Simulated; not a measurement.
## BaAgBi, a database entry at a rescaled volume

```
Ba Ag Bi
1.0
     4.93355    0.00000    0.00000
    -2.46677    4.27258    0.00000
     0.00000    0.00000    9.10894
Ba Ag Bi
2 2 2
Cartesian
  0.0000 0.0000 0.0000
  0.0000 0.0000 4.5545
  -0.0002 2.8485 2.2772
  2.4665 1.4241 6.8317
  -0.0002 2.8485 6.8317
  2.4665 1.4241 2.2772
```

Method: PBE, collinear spin; PAW, plane waves to 420 eV, 6×6×3 Γ-centred mesh, gaussian occupations (width 0.0895 eV), atoms fixed.

The state carries no moments; the state need not be the lowest.

Task: Give the Bader charges.

Result: Bader charges in e: Ba +1.23, Ag -0.41, Bi -0.82. In the mean Ba gives up most and Bi takes most.

Task: What is the formation energy?

Result: -0.67 eV an atom against the elements' usual phases (free molecules for gases, crystals otherwise, with no correction for O₂ or N₂), so it is bound against them; other compounds may still compete. Relaxing would lower it.

Task: Is the cell too large or too small?

Result: The pressure is 2.5 GPa (compression positive), so with the atoms held at these fractions the cell would first expand.

Task: Describe some of the short contacts.

Result: Ag–Bi at 2.85 Å: least valence density 0.30 e/Å³ and ELF 0.28 there. Ba–Ag at 3.65 Å: least valence density 0.07 e/Å³ and ELF 0.08 there. Ba–Bi at 3.65 Å: least valence density 0.10 e/Å³ and ELF 0.12 there. These are pseudo-fields; inside the PAW spheres they differ from the all-electron ones.

Task: What happens at the Fermi level?

Result: It is a semimetal on this mesh, with about 0.077 states/eV a cell as the mean within 0.25 eV of the Fermi level.

Task: Are the atoms at rest?

Result: Nearly at rest: the largest force is 0.002 eV/Å.

Origin: a database entry at a rescaled volume. Caveats: the input typed no starting moments.

Time and hardware: the run behind this (6 atoms in its input) took 1.8 min of wall time on one thread (processor not recorded). The program was a development build.
